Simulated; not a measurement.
CsGeCl₃: computed DOS

```
Cs Ge Cl
1.0
     3.84682    2.22096    3.17830
    -3.84682    2.22096    3.17830
     0.00000   -4.44192    3.17830
Cs Ge Cl
1 1 3
Direct
  0.99840 0.99840 0.99840
  0.51553 0.51553 0.51553
  0.49671 0.49671 0.94864
  0.49671 0.94864 0.49671
  0.94864 0.49671 0.49671
```

Structure from Materials Project entry mp-22988 (possibly hypothetical), not relaxed further.

No spin–orbit coupling, which matters for the heavy atoms here.

Level of theory: DFT, r2SCAN, all-electron LAPW, scalar-relativistic.

Numerical set-up: a Γ-centred 4×4×4 k mesh, Fermi–Dirac smearing of 0.03 eV, basis error target 1 meV/atom, no spin polarisation.

Problem. Which of the resolved shells contributes most in the top eV of the valence band?

Solution. Cl 3p, with 48 % of all states there; Ge 4s follows with 31 %.

Problem. Tabulate the density of states.

Solution. States per eV and cell, averaged over 0.4 eV, from -9.0 to 6.0 eV, with energies (bin centres) from the valence-band top; empty bins are left out. The partial columns, the largest 3 alone, are projections on Löwdin-orthogonalised atomic shells (those that the program's projection atoms carry: the occupied ones and, for some elements, an empty d or f shell; other empty shells have no column), summed over atoms of an element. Weights on diffuse s and p shells depend on that basis and aren't pure angular character.
```json
{"E (eV)": "-8.9", "total": "0.33", "Cl 3p": "0.13", "Cs 5p": "0.02", "Ge 4p": "0.00"}
{"E (eV)": "-8.5", "total": "14.94", "Cl 3p": "0.96", "Cs 5p": "12.72", "Ge 4p": "0.05"}
{"E (eV)": "-8.1", "total": "4.10", "Cl 3p": "0.77", "Cs 5p": "1.97", "Ge 4p": "0.03"}
{"E (eV)": "-7.7", "total": "0.62", "Cl 3p": "0.20", "Cs 5p": "0.03", "Ge 4p": "0.01"}
{"E (eV)": "-7.3", "total": "0.01", "Cl 3p": "0.00", "Cs 5p": "0.00", "Ge 4p": "0.00"}
{"E (eV)": "-5.3", "total": "0.96", "Cl 3p": "0.69", "Cs 5p": "0.01", "Ge 4p": "0.25"}
{"E (eV)": "-4.9", "total": "4.12", "Cl 3p": "3.08", "Cs 5p": "0.02", "Ge 4p": "0.93"}
{"E (eV)": "-4.5", "total": "3.51", "Cl 3p": "2.78", "Cs 5p": "0.02", "Ge 4p": "0.60"}
{"E (eV)": "-4.1", "total": "1.91", "Cl 3p": "1.57", "Cs 5p": "0.02", "Ge 4p": "0.20"}
{"E (eV)": "-3.7", "total": "5.88", "Cl 3p": "5.12", "Cs 5p": "0.05", "Ge 4p": "0.36"}
{"E (eV)": "-3.3", "total": "8.43", "Cl 3p": "8.18", "Cs 5p": "0.06", "Ge 4p": "0.05"}
{"E (eV)": "-2.9", "total": "10.97", "Cl 3p": "10.69", "Cs 5p": "0.04", "Ge 4p": "0.10"}
{"E (eV)": "-2.5", "total": "4.25", "Cl 3p": "4.21", "Cs 5p": "0.00", "Ge 4p": "0.02"}
{"E (eV)": "-2.1", "total": "0.66", "Cl 3p": "0.44", "Cs 5p": "0.00", "Ge 4p": "0.07"}
{"E (eV)": "-1.7", "total": "1.46", "Cl 3p": "0.85", "Cs 5p": "0.00", "Ge 4p": "0.20"}
{"E (eV)": "-1.3", "total": "1.63", "Cl 3p": "0.87", "Cs 5p": "0.00", "Ge 4p": "0.26"}
{"E (eV)": "-0.9", "total": "0.95", "Cl 3p": "0.47", "Cs 5p": "0.00", "Ge 4p": "0.16"}
{"E (eV)": "-0.5", "total": "0.24", "Cl 3p": "0.11", "Cs 5p": "0.00", "Ge 4p": "0.05"}
{"E (eV)": "-0.1", "total": "0.02", "Cl 3p": "0.01", "Cs 5p": "0.00", "Ge 4p": "0.00"}
{"E (eV)": "2.3", "total": "0.01", "Cl 3p": "0.00", "Cs 5p": "0.00", "Ge 4p": "0.00"}
{"E (eV)": "2.7", "total": "0.98", "Cl 3p": "0.12", "Cs 5p": "0.00", "Ge 4p": "0.70"}
{"E (eV)": "3.1", "total": "1.73", "Cl 3p": "0.24", "Cs 5p": "0.00", "Ge 4p": "1.20"}
{"E (eV)": "3.5", "total": "1.78", "Cl 3p": "0.28", "Cs 5p": "0.00", "Ge 4p": "1.19"}
{"E (eV)": "3.9", "total": "2.02", "Cl 3p": "0.37", "Cs 5p": "0.00", "Ge 4p": "1.29"}
{"E (eV)": "4.3", "total": "3.58", "Cl 3p": "0.67", "Cs 5p": "0.00", "Ge 4p": "2.01"}
{"E (eV)": "4.7", "total": "2.30", "Cl 3p": "0.36", "Cs 5p": "0.00", "Ge 4p": "0.96"}
{"E (eV)": "5.1", "total": "2.21", "Cl 3p": "0.26", "Cs 5p": "0.00", "Ge 4p": "0.57"}
{"E (eV)": "5.5", "total": "4.27", "Cl 3p": "0.36", "Cs 5p": "0.00", "Ge 4p": "0.74"}
{"E (eV)": "5.9", "total": "7.27", "Cl 3p": "0.37", "Cs 5p": "0.00", "Ge 4p": "0.73"}
```

The run behind this (5 atoms in its input) took 44 s of wall time on 2 threads (processor not recorded). The command was `dft run input.yaml --threads 2 --pin off --max-ram 6144MiB --backend cpu --events-out ev --progress --plain --runs-dir out`. The program was a development build.
